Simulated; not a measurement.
**MgO: no result**

The cell (2 atoms) is MgO as a measured crystal structure (space group Fm-3m). Source: COD entry 9006755, which need not be the ambient phase.

All numbers below come from a development build ahead of 0.2.0, DFT, PBE, PAW, plane waves, scalar-relativistic.

```yaml
crystal:
  lattice:
    - [0.0, 2.1285, 2.1285]
    - [2.1285, 0.0, 2.1285]
    - [2.1285, 2.1285, 0.0]
  atoms:
    - { symbol: Mg, position: [0.0, 0.0, 0.0] }
    - { symbol: O, position: [0.5, 0.5, 0.5] }
hamiltonian:
  xc: pbe
  pseudopotentials: { kind: paw }
basis:
  ecutwfc: 420
kpoints:
  mp_grid: { grid: [9, 9, 9] }
scf:
  occupations: { method: fermi_dirac, width: 0.05 }
  lower_state_search: "off"
  algorithm: density_mixing
  max_iter: 80
  mixing: { algorithm: anderson, ndim: 1, beta: 0.7, preconditioner: none }
output:
  forces: true
  stress: true
```

The starting density is a sum of atomic densities corrected by a trained network, so it is already close to self-consistency.

Gaps of semilocal functionals run low against measured ones.

Command:
```sh
dft run input.yaml --threads 2 --pin off --max-ram 5120MiB --backend cpu --events-out ev --progress --plain --runs-dir out
```

Time: 3.1 s on 2 threads of Arm Neoverse V1 (shared host), peak memory 0.22 GiB.

```
iteration  Harris–Foulkes energy + 2495 (eV)  density residual (eV)
        1                             0.8615               3.15e-05
        2                             0.8612               7.86e-05
        3                             0.8612               8.79e-05
        4                             0.8612               1.01e-04
        5                             0.8612               1.17e-04
        6                             0.8612               1.35e-04
        8                             0.8612               1.81e-04
       15                             0.8611               5.01e-04
       23                             0.8607               1.61e-03
       30                             0.8599               4.49e-03
       37                             0.8575               1.25e-02
       44                             0.8510               3.49e-02
       51                             0.8327               9.68e-02
       58                             0.7827               2.68e-01
       66                             0.6138               8.45e-01
       73                             0.1943               2.23e+00
       76                            -0.1120               3.33e+00
       77                            -0.2741               3.77e+00
       78                            -0.3945               4.30e+00
       79                            -0.6015               4.84e+00
       80                            -0.7420               5.48e+00
```

The run ends with: did not converge after 80 iterations: dr2 = 5.48e0 (threshold 1.00e-7), under the density mixer `anderson` [...]

**Question.** What is going wrong, and which changes make it converge?

**Answer.** The residual grows instead of falling: it starts at 3.1e-05 eV and lies around 1e+00 eV in the last third of the run, so the iteration is unstable (each step overshoots). The setting at fault is “linear mixing, β 0.7, no preconditioner”: with the default settings (MSR1 mixing, preconditioner none) the same cell converges in 6 iterations, with a gap of 4.44 eV on the k-mesh. Simple mixing is stable only while β stays under 2 divided by the largest eigenvalue of the (preconditioned) dielectric matrix; here it overshoots. Changes that cure it: β lowered to 0.175 (12 iterations); mixing history raised to 8 (5 iterations); Kerker preconditioner added (5 iterations); a switch to direct minimisation allowed after 20 iterations, with a limit of 80 (23 iterations).
